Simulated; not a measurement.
# HgS (Fm-3m): a series of runs

Aim: see how the results for HgS move with the level of theory and the settings. Levels: PBE, PBE+D3(BJ). Tasks: single point, relaxation of cell and atoms.

All numbers are computed with an electronic-structure code; they aren't measurements. Logs are shortened: lines on timing, memory, paths and dates and some standing lists are left out, and cuts for length are marked.

## 1. Starting point

It takes space group Fm-3m (No. 225, cubic). The conventional cell has a = 5.582 Å, b = 5.582 Å, c = 5.582 Å, α = 90.00°, β = 90.00°, γ = 90.00°. Around Hg (site symmetry m-3m) lie 6 S at 2.79 Å. S (site symmetry m-3m) is surrounded by 6 Hg at 2.79 Å.

Measurements of this composition are mostly on another form, of space group No. 152.

## 2. Single point, PBE

The input, input.yaml:

```yaml
crystal:
  lattice:
    - [0.0, 2.790765, 2.790765]
    - [2.790765, 0.0, 2.790765]
    - [2.790765, 2.790765, 0.0]
  atoms:
    - { symbol: Hg, position: [0.0, 0.0, 0.0] }
    - { symbol: S, position: [0.5, 0.5, 0.5] }
kpoints:
  mp_grid: { grid: [8, 8, 8] }
scf:
  occupations: { method: gaussian, width: 0.013 }
hamiltonian:
  xc: pbe
  pseudopotentials: { kind: all_electron, lapw: { basis_error: 0.001 } }
output:
  forces: true
  stress: true
  eigenvalues: true
```

Potentials or basis: all-electron LAPW, scalar-relativistic.

Command:

```sh
> dft run input.yaml --threads 1 --pin off --max-ram 3072MiB --backend cpu --events-out ev --progress --plain --runs-dir out
```

Log:

```text
Warning: RAYON_NUM_THREADS=1 ignored (pool sized by the plan → 1); use --threads N
LAPW: plane waves up to 7.285 Å⁻¹, error target 1.0e-3 eV per atom; small_component_spin mean_spin; S in spheres of 1.215 Å, 14 of its electrons in bands, Dirac shells []; Hg in spheres of 1.575 Å, 34 of its electrons in bands, Dirac shells [] (how accurate: hamiltonian.pseudopotentials.lapw.basis_error, Limitations)
Engine: dft, aarch64-unknown-linux-gnu
Pseudopotentials: kind: all_electron
Pseudopotential: Hg, LAPW, valence charge 34, lapw/all_electron/scalar/gaussian/Hg, Koelling and Harmon's equation, gaussian nucleus
Pseudopotential: S, LAPW, valence charge 14, lapw/all_electron/scalar/gaussian/S, Koelling and Harmon's equation, gaussian nucleus
Functional definition: PBE
  parameter kappa = 0.804
  parameter beta = 0.06672455060314922
  exchange = pbe_x(kappa = kappa, mu = beta*pi^2/3)
  correlation = pbe_c(beta = beta)
Crystal: 2 atoms, lattice volume = 43.471 Å³
Basis set: ecut = 202.20122423193072 eV, 283 PW (Γ), exchange–correlation at level 2
Bands: 29, of which v1, the nominal top of the filled ones, is band 24 counted from 1 (23 counted from 0)
Symmetry: 48 space group operations
Space group: Fm-3m (ITA 225), of the structure as read, at distance tolerance 3.5e-5 Å
k-points: 29 of 512
Non-local potential: Hg, projectors of the file, none
Non-local potential: S, projectors of the file, none
Initial density: superposition of atomic densities (chi_scale 0.1, normalization cell, long waves kept (reshape's long-wave potential 0.00 eV rms))
Initial wavefunctions: plane waves of lowest kinetic energy (no species holds an atomic orbital)
Functional: x = pbe(κ = 0.804, μ = 0.2195149727645171), c = pbe(β = 0.06672455060314922)
iter 1 solved again at ethr=2.31e-3 eV; its pass at ethr=1.00e-1 eV (dr2=1.11e0 eV) is discarded
SCF iter   1: F=—  HF=-544692.924964 eV  |F-HF|=—  |Δ(HF+E_count)|=         —  Δρ=3.55e-2  dr2=1.11e0  ethr=2.31e-3  ⟨swp⟩=2.1  Hψ=5273  notcnv=0
preconditioner: auto → LDOS  [insulator: Δε(μ)=0.053 eV  Ē_g=11.786 eV  σ=0.013 eV  W_gap=0.85  n_scr=14 (ndim 8)  ℏωp=23.9 eV  f_vac=0.076  D(μ)=2.73/eV (n_scr^D=26)  ε∞_Penn≈5.1  β→1.0]
SCF iter   2: F=—  HF=-544692.537417 eV  |F-HF|=—  |Δ(HF+E_count)|=   3.88e-1  Δρ=1.79e-2  dr2=2.53e-1  ethr=2.31e-3  ⟨swp⟩=2.1  Hψ=2583  notcnv=0
iter 3 solved again at ethr=1.01e-5 eV; its pass at ethr=5.28e-4 eV (dr2=4.85e-3 eV) is discarded
SCF iter   3: F=—  HF=-544692.486164 eV  |F-HF|=—  |Δ(HF+E_count)|=   5.13e-2  Δρ=2.93e-3  dr2=4.84e-3  ethr=1.01e-5  ⟨swp⟩=2.0  Hψ=4429  notcnv=0
SCF iter   4: F=—  HF=-544692.473030 eV  |F-HF|=—  |Δ(HF+E_count)|=   1.31e-2  Δρ=8.70e-4  dr2=3.16e-4  ethr=1.01e-5  ⟨swp⟩=2.9  Hψ=2620  notcnv=0
SCF iter   5: F=—  HF=-544692.471420 eV  |F-HF|=—  |Δ(HF+E_count)|=   1.61e-3  Δρ=2.96e-4  dr2=3.38e-5  ethr=6.59e-7  ⟨swp⟩=2.4  Hψ=2488  notcnv=0
SCF iter   6: F=—  HF=-544692.471465 eV  |F-HF|=—  |Δ(HF+E_count)|=   4.50e-5  Δρ=7.89e-5  dr2=3.41e-6  ethr=7.04e-8  ⟨swp⟩=3.0  Hψ=2589  notcnv=0
SCF iter   7: F=-544692.471465 eV  HF=-544692.471465 eV  |F-HF|=5.02e-8  |Δ(HF+E_count)|=   6.36e-8  Δρ=1.31e-5  dr2=4.74e-8  ethr=7.11e-9  ⟨swp⟩=2.4  Hψ=2452  notcnv=0
SCF 1 converged in 7 iterations: F = -544692.471465 eV  dr2 = 4.74e-8
SCF converged after 7 iterations
Free energy (F): -544692.471465 eV
Harris-Foulkes:  -544692.471465 eV  (|F-HF|=5.02e-8)
Internal energy: -544692.471324 eV  (E = F + TS)
E sigma→0 (E₀):  -544692.471395 eV
Entropy (-TS):   -0.000141 eV (-0.071 meV/atom)
Fermi energy:    12.307984 eV
--- Per-component energies (eV) ---
  E_band       = -2711.992789
  E_kinetic    = 621636.933940
  E_xc         = -10832.953517
  E_electrostatic = -1155496.451747  (all electrons and nuclei)
  E_smearing   = -0.000141  (= −TS)
  E_closure    = 0.000000  (closes the sum)
  E_atoms      = -544688.254852  (free atoms, spherical and without spin; not in F)
  Σ components = -544692.471465   (vs F -544692.471465, Δ=0.00e0)
  Basis errors (estimates in eV, not in F): energy 3.6e-4 per atom: plane waves 3.2e-4 (1.8e-4 summed), levels above the bands 0.0e0, relativity 5.6e-8, radial functions 3.6e-5, core shells 1.9e-7; eigenvalues (radial functions only) 6.5e-6; not estimated: angular momenta, meshes, grids; target (lapw.basis_error) 1.0e-3; muffin-tin radii S 1.215 Å, Hg 1.575 Å
--- Forces (eV/Å), atoms counted from 1 ---
  atom   1  Hg    -0.00000000    -0.00000000     0.00000000
  atom   2  S      0.00000000     0.00000000     0.00000000
  max |Σ_I F_I| component: 1.92e-30 eV/Å
--- Stress (GPa, compression-positive) ---
       -0.663433      -0.000000      -0.000000
       -0.000000      -0.663433      -0.000000
       -0.000000      -0.000000      -0.663433
  P = ⅓ Tr σ = -0.6634 GPa (-6.634 kbar)
--- Band table (eV; the first three rows and the last of 29) ---
  k-point 0: bands = ["-192.9911", "-137.7762", "-137.7762", "-137.7762", "-101.7529", "-79.6990", "-79.6966", "-79.6966", "-79.6966", "-79.6947", "-79.6947", "-79.6947", "-50.2171", "-50.2171", "-50.2171", "-0.8092", "6.1773", "6.1773", "6.1773", "6.1818", "6.1818", "11.1022", "11.1022", "11.1022", "11.4629", "21.8817", "21.8817", "21.8817", "23.1255"]
  k-point 1: bands = ["-192.9911", "-137.7762", "-137.7762", "-137.7762", "-101.7529", "-79.6990", "-79.6966", "-79.6966", "-79.6966", "-79.6947", "-79.6947", "-79.6947", "-50.2173", "-50.2171", "-50.2171", "-0.6778", "6.0855", "6.0855", "6.1388", "6.2230", "6.2230", "9.6377", "11.2893", "11.2893", "12.9946", "20.2654", "21.2316", "21.2316", "22.6840"]
  k-point 2: bands = ["-192.9911", "-137.7762", "-137.7762", "-137.7762", "-101.7529", "-79.6990", "-79.6966", "-79.6966", "-79.6966", "-79.6947", "-79.6947", "-79.6947", "-50.2179", "-50.2172", "-50.2172", "-0.3255", "5.8745", "5.8745", "5.9566", "6.3345", "6.3345", "8.3469", "11.7450", "11.7450", "14.4852", "18.4178", "19.6434", "19.6434", "22.8190"]
  k-point 28: bands = ["-192.9911", "-137.7762", "-137.7762", "-137.7762", "-101.7529", "-79.6990", "-79.6966", "-79.6966", "-79.6966", "-79.6947", "-79.6947", "-79.6947", "-50.2182", "-50.2182", "-50.2178", "0.2525", "5.8074", "6.1174", "6.1174", "6.6041", "6.9913", "8.7671", "9.1240", "9.1240", "14.4896", "18.6536", "19.6901", "19.6901", "24.7297"]
```

It took 7.6 s on 1 thread of Arm Neoverse V1, shared host; peak memory 0.29 GiB.

Results:

```yaml
Free_energy: -544692.4715 eV
Pressure: -0.7 GPa
Band_gap_on_the_k_mesh: none (metal or under the smearing width)
```

Levels at points of the mesh, in eV from the Fermi level:
| k point | band 22 | band 23 | band 24 | band 25 | band 26 | band 27 |
| --- | --- | --- | --- | --- | --- | --- |
| (0.00, 0.00, 0.00) | -1.21 | -1.21 | -1.21 | -0.85 | 9.57 | 9.57 |
| (0.00, 0.00, -0.50) | -4.79 | 0.14 | 0.14 | 3.21 | 4.75 | 5.63 |
| (0.00, -0.50, -0.50) | -4.28 | -2.42 | -2.42 | -1.59 | 6.73 | 8.99 |

The run has no spin-orbit coupling, so splittings on Hg are missing.

## 3. Relaxation of cell and atoms, PBE+D3(BJ)

Changes to input.yaml since step 2:

```diff
@@ -11,5 +11,6 @@
 scf:
-  occupations: { method: gaussian, width: 0.013 }
+  occupations: { method: fermi_dirac, width: 0.05 }
 hamiltonian:
   xc: pbe
+  dispersion: d3bj
   pseudopotentials: { kind: all_electron, lapw: { basis_error: 0.001 } }
@@ -18,2 +19,5 @@
   stress: true
-  eigenvalues: true
+relax:
+  f_tol: 0.005
+  max_steps: 60
+  cell: {}
```

Potentials or basis: all-electron LAPW, scalar-relativistic.

Command:

```sh
> dft run input.yaml --threads 1 --pin off --max-ram 3072MiB --backend cpu --events-out ev --progress --plain --runs-dir out
```

Run time: 24 s. Hardware: 1 thread of Arm Neoverse V1, shared host; peak memory 0.3 GiB.

The run converged. Its results:

```
Free energy                            : -544693.2565 eV
Relaxed volume                         : 20.65 Å³/atom
Relaxed cell                           : a = 3.880 Å, b = 3.880 Å, c = 3.880 Å, α = 60.00°, β = 60.00°, γ = 60.00°
Space group after relaxing (to 0.05 Å) : Fm-3m (No. 225)
Energy gained by relaxing              : 12.4 meV/atom
Ionic steps                            : 5
Pressure after relaxing                : 0.0 GPa
```

Step by step:
| step | energy change (eV) | largest force (eV/Å) | volume (Å³) |
| --- | --- | --- | --- |
| 1 | 0.0000 | 0.0000 | 43.47 |
| 2 | -0.0126 | 0.0000 | 39.89 |
| 3 | -0.0246 | 0.0000 | 41.44 |
| 4 | -0.0248 | 0.0000 | 41.30 |
| 5 | -0.0248 | 0.0000 | 41.30 |

Final structure:
```cif
data_structure
_symmetry_space_group_name_H-M 'P 1'
_symmetry_Int_Tables_number 1
_cell_length_a 3.8799
_cell_length_b 3.8799
_cell_length_c 3.8799
_cell_angle_alpha 60.000
_cell_angle_beta 60.000
_cell_angle_gamma 60.000
_cell_volume 41.30
loop_
_atom_site_label
_atom_site_type_symbol
_atom_site_fract_x
_atom_site_fract_y
_atom_site_fract_z
_atom_site_occupancy
Hg1 Hg 0.00000 0.00000 0.00000 1
S1 S 0.50000 0.50000 0.50000 1
```
